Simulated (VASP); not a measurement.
# RbCl (Pm-3m) in VASP: settings compared

One crystal, RbCl, is run at these levels: PBE+D4, PBE+TS, PBE+TS-HI, PBE+MBD-FI, PBE+dDsC; tasks: relaxation of cell and atoms.

Everything below comes from runs of VASP 6.6.1. Logs are shortened: lines on timing, memory, paths and dates and some standing lists are left out, and cuts for length are marked.

## 1. Starting point

It takes space group Pm-3m (No. 221, cubic). The conventional cell has a = 3.936 Å, b = 3.936 Å, c = 3.936 Å, α = 90.00°, β = 90.00°, γ = 90.00°. Rb (site symmetry m-3m) is surrounded by 8 Cl at 3.41 Å. Cl (site symmetry m-3m) is surrounded by 8 Rb at 3.41 Å.

Measurements of this composition are mostly on another form, of space group No. 225.

## 2. Relaxation of cell and atoms, PBE+D4

Input file INCAR:

```
PREC = Accurate ; ENCUT = 600
EDIFF = 1E-6 ; ISMEAR = -1
SIGMA = 0.05 ; LREAL = F
LASPH = T ; NELM = 100
ALGO = Normal ; ISIF = 3
LWAVE = F ; LCHARG = F
GGA = PE ; IVDW = 13
IBRION = 2 ; NSW = 40
EDIFFG = -0.01
```

Input file KPOINTS:

```
regular mesh
0
Gamma
  7 7 7
```

Input file POSCAR:

```
RbCl
1.0
    3.9359705100      0.0000000000      0.0000000000
    0.0000000000      3.9359705100      0.0000000000
    0.0000000000      0.0000000000      3.9359705100
Rb Cl
1 1
Direct
    0.0000000000      0.0000000000      0.0000000000
    0.5000000000      0.5000000000      0.5000000000
```

Potentials or basis: VASP PAW PBE potentials, release 64 (Rb_sv, Cl).

Command:

```
> cat potpaw_PBE.64/Rb_sv/POTCAR potpaw_PBE.64/Cl/POTCAR > POTCAR
> mpirun -np 1 vasp_std > vasp.out
```

OUTCAR:

```text
PREC = Accurate
   ENCUT = 600
   EDIFF = 1E-6
   ISMEAR = -1
   LREAL = F
   LASPH = T
   NELM = 100
   ISIF = 3
   GGA = PE
   IVDW = 13
   IBRION = 2
   NSW = 40
   EDIFFG = -0.01

 ion  position               nearest neighbor table
   1  0.000  0.000  0.000-   2 3.41   2 3.41   2 3.41   2 3.41   2 3.41   2 3.41   2 3.41   2 3.41

   2  0.500  0.500  0.500-   1 3.41   1 3.41   1 3.41   1 3.41   1 3.41   1 3.41   1 3.41   1 3.41

  LATTYP: Found a simple cubic cell.
 ALAT       =     3.9359705100

  Lattice vectors:

 A1 = (   3.9359705100,   0.0000000000,   0.0000000000)
 A2 = (   0.0000000000,   3.9359705100,   0.0000000000)
 A3 = (   0.0000000000,   0.0000000000,   3.9359705100)

Analysis of symmetry for initial positions (statically):
=====================================================================
 Subroutine PRICEL returns:
 Original cell was already a primitive cell.

 Routine SETGRP: Setting up the symmetry group for a
 simple cubic supercell.

 Subroutine GETGRP returns: Found 48 space group operations
 (whereof 48 operations were pure point group operations)
 out of a pool of 48 trial point group operations.

The static configuration has the point symmetry O_h .

Analysis of symmetry for dynamics (positions and initial velocities):
=====================================================================
 Subroutine PRICEL returns:
 Original cell was already a primitive cell.

 Routine SETGRP: Setting up the symmetry group for a
 simple cubic supercell.

 Subroutine GETGRP returns: Found 48 space group operations
 (whereof 48 operations were pure point group operations)
 out of a pool of 48 trial point group operations.

The dynamic configuration has the point symmetry O_h .

 Subroutine INISYM returns: Found 48 space group operations
 (whereof 48 operations are pure point group operations),
 and found     1 'primitive' translations

----------------------------------------------------------------------------------------

                                     Primitive cell

  volume of cell :      60.9755

  direct lattice vectors                    reciprocal lattice vectors
     3.935970510  0.000000000  0.000000000     0.254066944  0.000000000  0.000000000
     0.000000000  3.935970510  0.000000000     0.000000000  0.254066944  0.000000000
     0.000000000  0.000000000  3.935970510     0.000000000  0.000000000  0.254066944

  length of vectors
     3.935970510  3.935970510  3.935970510     0.254066944  0.254066944  0.254066944

  position of ions in fractional coordinates (direct lattice)
     0.000000000  0.000000000  0.000000000
     0.500000000  0.500000000  0.500000000

  ion indices of the primitive-cell ions
   primitive index   ion index
                 1           1
                 2           2

----------------------------------------------------------------------------------------

 KPOINTS: regular mesh

Automatic generation of k-mesh.
 Grid dimensions read from file:
 generate k-points for:    7    7    7

 Generating k-lattice:

  Cartesian coordinates                     Fractional coordinates (reciprocal lattice)
     0.036295278  0.000000000  0.000000000     0.142857143  0.000000000  0.000000000
     0.000000000  0.036295278  0.000000000     0.000000000  0.142857143  0.000000000
     0.000000000  0.000000000  0.036295278     0.000000000  0.000000000  0.142857143

  Length of vectors
     0.036295278  0.036295278  0.036295278

  Shift w.r.t. Gamma in fractional coordinates (k-lattice)
     0.000000000  0.000000000  0.000000000

 Subroutine IBZKPT returns following result:
 ===========================================

 Found     20 irreducible k-points:

 Following reciprocal coordinates:
            Coordinates               Weight
  0.000000  0.000000  0.000000      1.000000
  0.142857  0.000000  0.000000      6.000000
  0.285714  0.000000  0.000000      6.000000
  0.428571  0.000000  0.000000      6.000000
  0.142857  0.142857  0.000000     12.000000
  0.285714  0.142857  0.000000     24.000000
[... 12 lines left out ...]
  0.428571  0.428571  0.285714     24.000000
  0.428571  0.428571  0.428571      8.000000
   k-points           NKPTS =     20   k-points in BZ     NKDIM =     20   number of bands    NBANDS=     12
   number of dos      NEDOS =    301   number of ions     NIONS =      2
   total plane-waves  NPLWV =  32768
   dimension x,y,z NGX =    32 NGY =   32 NGZ =   32
   dimension x,y,z NGXF=    64 NGYF=   64 NGZF=   64
   ions per type =               1   1
   NGX,Y,Z   is equivalent  to a cutoff of  13.52, 13.52, 13.52 a.u.
   NGXF,Y,Z  is equivalent  to a cutoff of  27.03, 27.03, 27.03 a.u.
 SYSTEM =  unknown system
   PREC   = accura    normal or accurate (medium, high low for compatibility)
   ISTART =      0    job   : 0-new  1-cont  2-samecut
   ICHARG =      2    charge: 1-file 2-atom 10-const
   ISPIN  =      1    spin polarized calculation?
   LNONCOLLINEAR =      F non collinear calculations
[... 57 lines left out ...]

  DFT-D4 for vdW energy calculation

  Edisp (eV):   -0.25683

  FORCE on cell =-STRESS in cart. coord.  units (eV):
  Direction    XX          YY          ZZ          XY          YZ          ZX
  --------------------------------------------------------------------------------------
  -------------------------------------------------------------------------------------
  Total       0.11905     0.11905     0.11905     0.00000    -0.00000     0.00000
  in kB       3.12802     3.12802     3.12802     0.00000    -0.00000     0.00000
  external pressure =        3.13 kB  Pullay stress =        0.00 kB

 VOLUME and BASIS-vectors are now :
 -----------------------------------------------------------------------------
  energy-cutoff  :      600.00
  volume of cell :       60.98
      direct lattice vectors                 reciprocal lattice vectors
     3.935970510  0.000000000  0.000000000     0.254066944  0.000000000  0.000000000
     0.000000000  3.935970510  0.000000000     0.000000000  0.254066944  0.000000000
     0.000000000  0.000000000  3.935970510     0.000000000  0.000000000  0.254066944

 POSITION                                       TOTAL-FORCE (eV/Angst)
 -----------------------------------------------------------------------------------
      0.00000      0.00000      0.00000         0.000000      0.000000      0.000000
      1.96799      1.96799      1.96799         0.000000      0.000000      0.000000
 -----------------------------------------------------------------------------------
    total drift:                                0.000000      0.000000     -0.000000
[... 25 lines left out ...]
 VOLUME and BASIS-vectors are now :
 -----------------------------------------------------------------------------
  energy-cutoff  :      600.00
  volume of cell :       61.50
      direct lattice vectors                 reciprocal lattice vectors
     3.947272821  0.000000000  0.000000000     0.253339469 -0.000000000 -0.000000000
     0.000000000  3.947272821 -0.000000000    -0.000000000  0.253339469  0.000000000
     0.000000000 -0.000000000  3.947272821    -0.000000000  0.000000000  0.253339469

 POSITION                                       TOTAL-FORCE (eV/Angst)
 -----------------------------------------------------------------------------------
      0.00000      0.00000      0.00000        -0.000000      0.000000      0.000000
      1.97364      1.97364      1.97364         0.000000     -0.000000      0.000000
 -----------------------------------------------------------------------------------
    total drift:                                0.000000      0.000000     -0.000000

  FREE ENERGIE OF THE ION-ELECTRON SYSTEM (eV)
  ---------------------------------------------------
  free  energy   TOTEN  =        -6.8017185201 eV

  energy  without entropy=       -6.8017185201  energy(sigma->0) =       -6.80171852

--------------------------------------- Ionic step        3  -------------------------------------------

 number of electron      15.9999997 magnetization

 Free energy of the ion-electron system (eV)
  ---------------------------------------------------
  ext. energy  EPLUGINS =         0.00000000
  ---------------------------------------------------
  free energy    TOTEN  =        -6.54927201 eV

  energy without entropy =       -6.54927201  energy(sigma->0) =       -6.54927201

 E-fermi :   0.2932     XC(G=0):  -8.0848

 val. band max:       -0.8432853122   @ k =   0.4286   0.4286   0.0000
 cond. band min:       4.0709453042   @ k =   0.0000   0.0000   0.0000
 fundamental gap:      4.9142306164
 Fermi energy:         0.2932156401

 k-point     1 :       0.0000    0.0000    0.0000
  band No.  band energies     occupation
      1     -25.4043      2.00000
      2     -13.1902      2.00000
      3      -9.3268      2.00000
      4      -9.3268      2.00000
      5      -9.3268      2.00000
      6      -0.9184      2.00000
      7      -0.9184      2.00000
      8      -0.9184      2.00000
      9       4.0709      0.00000
     10       5.4312      0.00000
     11       5.4312      0.00000
     12      10.1055      0.00000

 k-point     2 :       0.1429    0.0000    0.0000
  band No.  band energies     occupation
      1     -25.3981      2.00000
      2     -13.1929      2.00000
      3      -9.3712      2.00000
      4      -9.3147      2.00000
      5      -9.3147      2.00000
      6      -1.2413      2.00000
      7      -0.9366      2.00000
      8      -0.9366      2.00000
      9       4.5521      0.00000
     10       5.5923      0.00000
     11       5.8666      0.00000
     12       9.9750      0.00000
[... 285 lines left out ...]
 VOLUME and BASIS-vectors are now :
 -----------------------------------------------------------------------------
  energy-cutoff  :      600.00
  volume of cell :       62.00
      direct lattice vectors                 reciprocal lattice vectors
     3.957996187  0.000000000  0.000000000     0.252653098 -0.000000000 -0.000000000
     0.000000000  3.957996187 -0.000000000    -0.000000000  0.252653098  0.000000000
     0.000000000 -0.000000000  3.957996187    -0.000000000  0.000000000  0.252653098

 POSITION                                       TOTAL-FORCE (eV/Angst)
 -----------------------------------------------------------------------------------
      0.00000      0.00000      0.00000        -0.000000      0.000000      0.000000
      1.97900      1.97900      1.97900         0.000000     -0.000000      0.000000
 -----------------------------------------------------------------------------------
    total drift:                                0.000000      0.000000     -0.000000

  FREE ENERGIE OF THE ION-ELECTRON SYSTEM (eV)
  ---------------------------------------------------
  free  energy   TOTEN  =        -6.8019352988 eV

  energy  without entropy=       -6.8019352988  energy(sigma->0) =       -6.80193530

 reached required accuracy - stopping structural energy minimisation
```

It took 16 s on 1 thread of AMD EPYC 9R45 (Zen 5), shared host; peak memory 0.15 GiB.

What came out:

| Quantity | Value |
| --- | --- |
| Free energy | -6.8019 eV |
| Relaxed volume | 31.00 Å³/atom |
| Relaxed cell | a = 3.958 Å, b = 3.958 Å, c = 3.958 Å, α = 90.00°, β = 90.00°, γ = 90.00° |
| Space group after relaxing (to 0.05 Å) | Pm-3m (No. 221) |
| Energy gained by relaxing | 0.5 meV/atom |
| Ionic steps | 3 |
| Pressure after relaxing | 0.0 GPa |
| Band gap on the k mesh | 4.91 eV, indirect (least direct gap 4.99 eV) |
| Dispersion energy per atom | -0.126 eV |

Step by step:
```tsv
step	energy change (eV)	largest force (eV/Å)	pressure (GPa)	volume (Å³)
1	0.0000	0.0000	0.31	60.98
2	-0.0007	0.0000	0.15	61.50
3	-0.0010	0.0000	0.00	62.00
```

Final structure:
```cif
data_structure
_symmetry_space_group_name_H-M 'P 1'
_symmetry_Int_Tables_number 1
_cell_length_a 3.9580
_cell_length_b 3.9580
_cell_length_c 3.9580
_cell_angle_alpha 90.000
_cell_angle_beta 90.000
_cell_angle_gamma 90.000
_cell_volume 62.00
loop_
_atom_site_label
_atom_site_type_symbol
_atom_site_fract_x
_atom_site_fract_y
_atom_site_fract_z
_atom_site_occupancy
Rb1 Rb 0.00000 0.00000 0.00000 1
Cl1 Cl 0.50000 0.50000 0.50000 1
```

Caveat: an odd mesh through Γ misses points on the zone boundary, where band edges often lie.

## 3. Relaxation of cell and atoms, PBE+TS

Changes to INCAR since step 2:

```diff
@@ -6,3 +6,3 @@
 LWAVE = F ; LCHARG = F
-GGA = PE ; IVDW = 13
+GGA = PE ; IVDW = 2
 IBRION = 2 ; NSW = 40
```

KPOINTS is that of step 2.

POSCAR is that of step 2.

Potentials or basis: VASP PAW PBE potentials, release 64 (Rb_sv, Cl).

Command:

```
> cat potpaw_PBE.64/Rb_sv/POTCAR potpaw_PBE.64/Cl/POTCAR > POTCAR
> mpirun -np 1 vasp_std > vasp.out
```

Run time: 32 s. Hardware: 1 thread of AMD EPYC 9R45 (Zen 5), shared host; peak memory 0.16 GiB.

Results (log left out):

* Free energy: -9.5340 eV
* Relaxed volume: 26.46 Å³/atom
* Relaxed cell: a = 3.754 Å, b = 3.754 Å, c = 3.754 Å, α = 90.00°, β = 90.00°, γ = 90.00°
* Space group after relaxing (to 0.05 Å): Pm-3m (No. 221)
* Energy gained by relaxing: 117.0 meV/atom
* Ionic steps: 5
* Pressure after relaxing: 0.0 GPa
* Band gap on the k mesh: 5.72 eV, indirect (least direct gap 5.75 eV)
* Hirshfeld charges: Rb +0.24; Cl -0.24 e
* Dispersion energy per atom: -1.565 eV

The path:
```tsv
step	energy change (eV)	largest force (eV/Å)	pressure (GPa)	volume (Å³)
1	0.0000	0.0000	-6.49	60.98
2	-0.2182	0.0000	3.23	50.71
3	-0.2344	0.0000	0.72	52.38
4	-0.2333	0.0000	-0.24	53.09
5	-0.2340	0.0000	-0.01	52.91
```

Final structure:
```
CELL_PARAMETERS angstrom
3.75426 0.00000 0.00000
0.00000 3.75426 0.00000
0.00000 0.00000 3.75426
ATOMIC_POSITIONS crystal
Rb 0.00000 0.00000 0.00000
Cl 0.50000 0.50000 0.50000
```

Levels at points of the mesh, in eV from the valence-band top:
| k point | band 5 | band 6 | band 7 | band 8 | band 9 | band 10 | band 11 | band 12 |
| --- | --- | --- | --- | --- | --- | --- | --- | --- |
| (0.00, 0.00, 0.00) | -8.16 | -0.04 | -0.04 | -0.04 | 5.72 | 6.12 | 6.12 | 11.48 |

Caveat: an odd mesh through Γ misses points on the zone boundary, where band edges often lie. A hybrid or GW would open this gap; PBE tends to underestimate it.

## 4. Relaxation of cell and atoms, PBE+TS-HI

Changes to INCAR since step 3:

```diff
@@ -6,3 +6,3 @@
 LWAVE = F ; LCHARG = F
-GGA = PE ; IVDW = 2
+GGA = PE ; IVDW = 21
 IBRION = 2 ; NSW = 40
```

KPOINTS is that of step 3.

POSCAR is that of step 3.

Command:

```
> cat potpaw_PBE.64/Rb_sv/POTCAR potpaw_PBE.64/Cl/POTCAR > POTCAR
> mpirun -np 1 vasp_std > vasp.out
```

Wall time 40 s (1 thread of AMD EPYC 9R45 (Zen 5), shared host); peak memory 0.16 GiB.

It converged, with:

```yaml
Free_energy: -7.0603 eV
Relaxed_volume: 30.59 Å³/atom
Relaxed_cell: a = 3.940 Å, b = 3.940 Å, c = 3.940 Å, α = 90.00°, β = 90.00°, γ = 90.00°
Space_group_after_relaxing_to_0.05_Å: Pm-3m (No. 221)
Energy_gained_by_relaxing: 0.1 meV/atom
Ionic_steps: 2
Pressure_after_relaxing: 0.0 GPa
Band_gap_on_the_k_mesh: 4.97 eV, indirect (least direct gap 5.05 eV)
Hirshfeld_charges: Rb +0.26; Cl -0.26 e
Dispersion_energy_per_atom: -0.258 eV
```

Step by step:
```csv
step,energy change (eV),largest force (eV/Å),pressure (GPa),volume (Å³)
1,0.0000,0.0000,0.12,60.98
2,-0.0002,0.0000,0.04,61.17
```

Final structure:
```
Rb Cl
1.0
     3.94022    0.00000    0.00000
     0.00000    3.94022    0.00000
     0.00000    0.00000    3.94022
Rb Cl
1 1
Direct
  0.00000 0.00000 0.00000
  0.50000 0.50000 0.50000
```

Levels at points of the mesh, in eV from the valence-band top:
```tsv
k point	band 5	band 6	band 7	band 8	band 9	band 10	band 11	band 12
(0.00, 0.00, 0.00)	-8.45	-0.07	-0.07	-0.07	4.97	6.27	6.27	11.00
```

Caveat: an odd mesh through Γ misses points on the zone boundary, where band edges often lie.

## 5. Relaxation of cell and atoms, PBE+MBD-FI

Changes to INCAR since step 4:

```diff
@@ -6,3 +6,3 @@
 LWAVE = F ; LCHARG = F
-GGA = PE ; IVDW = 21
+GGA = PE ; IVDW = 263
 IBRION = 2 ; NSW = 40
```

KPOINTS is that of step 4.

POSCAR is that of step 4.

Command:

```
> cat potpaw_PBE.64/Rb_sv/POTCAR potpaw_PBE.64/Cl/POTCAR > POTCAR
> mpirun -np 1 vasp_std > vasp.out
```

It took 65 s on 1 thread of AMD EPYC 9R45 (Zen 5), shared host; peak memory 0.16 GiB.

Results (log left out):

```
Free energy                            : -6.9066 eV
Relaxed volume                         : 29.91 Å³/atom
Relaxed cell                           : a = 3.911 Å, b = 3.911 Å, c = 3.911 Å, α = 90.00°, β = 90.00°, γ = 90.00°
Space group after relaxing (to 0.05 Å) : Pm-3m (No. 221)
Energy gained by relaxing              : 0.4 meV/atom
Ionic steps                            : 3
Pressure after relaxing                : 0.0 GPa
Band gap on the k mesh                 : 5.08 eV, indirect (least direct gap 5.15 eV)
Hirshfeld charges                      : Rb +0.26; Cl -0.26 e
Dispersion energy per atom             : -0.185 eV
```

Step by step:
```
step  energy change (eV)  largest force (eV/Å)  pressure (GPa)  volume (Å³)
   1              0.0000                0.0000           -0.36        60.98
   2             -0.0007                0.0000           -0.17        60.38
   3             -0.0008                0.0000            0.01        59.83
```

Final structure:
```xyz
2
Lattice="3.9111 0.0000 0.0000 0.0000 3.9111 0.0000 0.0000 0.0000 3.9111" Properties=species:S:1:pos:R:3 pbc="T T T"
Rb    0.0000    0.0000    0.0000
Cl    1.9556    1.9556    1.9556
```

Levels at points of the mesh, in eV from the valence-band top:
```tsv
k point	band 5	band 6	band 7	band 8	band 9	band 10	band 11	band 12
(0.00, 0.00, 0.00)	-8.41	-0.07	-0.07	-0.07	5.08	6.25	6.25	11.07
```

Caveat: an odd mesh through Γ misses points on the zone boundary, where band edges often lie. As with any semilocal functional, this PBE gap is likely too small.

## 6. Relaxation of cell and atoms, PBE+dDsC

Changes to INCAR since step 5:

```diff
@@ -6,3 +6,3 @@
 LWAVE = F ; LCHARG = F
-GGA = PE ; IVDW = 263
+GGA = PE ; IVDW = 4
 IBRION = 2 ; NSW = 40
```

KPOINTS is that of step 5.

POSCAR is that of step 5.

Potentials or basis: VASP PAW PBE potentials, release 64 (Rb_sv, Cl).

Command:

```
> cat potpaw_PBE.64/Rb_sv/POTCAR potpaw_PBE.64/Cl/POTCAR > POTCAR
> mpirun -np 1 vasp_std > vasp.out
```

It took 15 s on 1 thread of AMD EPYC 9R45 (Zen 5), shared host; peak memory 0.15 GiB.

It converged, with:

```yaml
Free_energy: -6.8496 eV
Pressure_after_relaxing: 0.0 GPa
Band_gap_on_the_k_mesh: 4.99 eV, indirect (least direct gap 5.06 eV)
Hirshfeld_charges: Rb +0.29; Cl -0.29 e
Dispersion_energy_per_atom: -0.153 eV
```

Final structure:
```
Rb Cl
1.0
     3.93597    0.00000    0.00000
     0.00000    3.93597    0.00000
     0.00000    0.00000    3.93597
Rb Cl
1 1
Cartesian
  0.0000 0.0000 0.0000
  1.9680 1.9680 1.9680
```

Levels at points of the mesh, in eV from the valence-band top:
| k point | band 6 | band 7 | band 8 | band 9 | band 10 | band 11 |
| --- | --- | --- | --- | --- | --- | --- |
| (0.00, 0.00, 0.00) | -0.07 | -0.07 | -0.07 | 4.99 | 6.26 | 6.26 |

Caveat: the relaxation stopped at its first step, so nothing moved; an odd mesh through Γ misses points on the zone boundary, where band edges often lie.

## 7. For comparison

An earlier run on the cell as given: functional PBE; potentials or basis VASP PAW PBE potentials, release 64 (Rb_sv, Cl); cutoff 520 eV; k mesh 7 × 7 × 7; occupations fermi-dirac, width 0.05 eV; no spin polarisation.

- Pressure: 0.9 GPa
- Band gap on the k mesh: 4.99 eV, indirect (least direct gap 5.06 eV)

## 8. Overview

| task | level | cell | cutoff (eV) | gap on the mesh (eV) | pressure (GPa) | relaxed volume (Å³/atom) |
| --- | --- | --- | --- | --- | --- | --- |
| relaxation of cell and atoms | PBE+D4 | relaxed | 600 | 4.91 | 0.0 | 31.00 |
| relaxation of cell and atoms | PBE+TS | relaxed | 600 | 5.72 | 0.0 | 26.46 |
| relaxation of cell and atoms | PBE+TS-HI | relaxed | 600 | 4.97 | 0.0 | 30.59 |
| relaxation of cell and atoms | PBE+MBD-FI | relaxed | 600 | 5.08 | 0.0 | 29.91 |
| relaxation of cell and atoms | PBE+dDsC | relaxed | 600 | 4.99 | 0.0 | - |
| single point | PBE | as given | 520 | 4.99 | 0.9 | - |

Alike in all rows: potentials or basis VASP PAW PBE potentials, release 64 (Rb_sv, Cl); no spin polarisation; k mesh 7 × 7 × 7; smearing fermi-dirac 0.05 eV.

Caveats: an odd mesh through Γ misses points on the zone boundary, where band edges often lie; the relaxation stopped at its first step, so nothing moved (some runs).

Total energies depend on the potentials used, so only differences within one code and one set of settings carry meaning.
